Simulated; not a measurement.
CaSi:

```
CELL_PARAMETERS angstrom
2.29500 -5.39750 0.00000
2.29500 5.39750 0.00000
0.00000 0.00000 3.91000
ATOMIC_POSITIONS crystal
Ca 0.36000 0.64000 0.25000
Ca 0.64000 0.36000 0.75000
Si 0.07000 0.93000 0.25000
Si 0.93000 0.07000 0.75000
```

| Item | Value |
| --- | --- |
| Program | unnamed code |
| Task | single point |
| Functional | PBE |
| Potentials or basis | built-in PAW |
| Cutoff | 420 eV (not typed: the program's choice for these potentials) |
| k mesh | 6 × 6 × 7 |
| Occupations | fermi-dirac, width 0.05 eV |
| Spin | no spin polarisation |

On this cell: pressure -1.1 GPa; largest force 0.164 eV/Å; band gap on the k mesh none (metal or under the smearing width).

The same run follows on a disturbed copy (atoms moved at random, drawn with an rms of 0.05 Å):

```xyz
4
Lattice="2.2950 -5.3975 0.0000 2.2950 5.3975 0.0000 0.0000 0.0000 3.9100" Properties=species:S:1:pos:R:3 pbc="T T T"
Ca    2.3186    1.5579    1.0037
Ca    2.2913   -1.5311    2.8845
Si    2.2223    4.6753    1.0033
Si    2.2699   -4.6102    2.9007
```

Q: What does the disturbed cell give?

A: The energy (extrapolated to zero smearing) moves by +11.4 meV/atom; pressure -1.0 GPa; largest force 0.525 eV/Å; band gap on the k mesh none (metal or under the smearing width).

Forces in eV/Å, atoms in the order of the input:
```
Ca  -0.213 -0.209 -0.188
Ca  -0.161  0.307  0.222
Si   0.241  0.127 -0.448
Si   0.133 -0.225  0.415
```

Stress tensor (GPa, compression positive):
```
-1.07 -0.09 -0.02
-0.09 -1.07  0.42
-0.02  0.42 -0.87
```

Of two timed runs behind this (PBE single point; inputs of 4 atoms), the shorter needed 2.6 s of wall time and the longer 10 s, on 2 threads of Arm Neoverse V1. Launch command: `dft run input.yaml --threads 2 --pin off --max-ram 5120MiB --backend cpu --events-out ev --progress --plain --runs-dir out`. The hosts were shared, and the program was a development build.
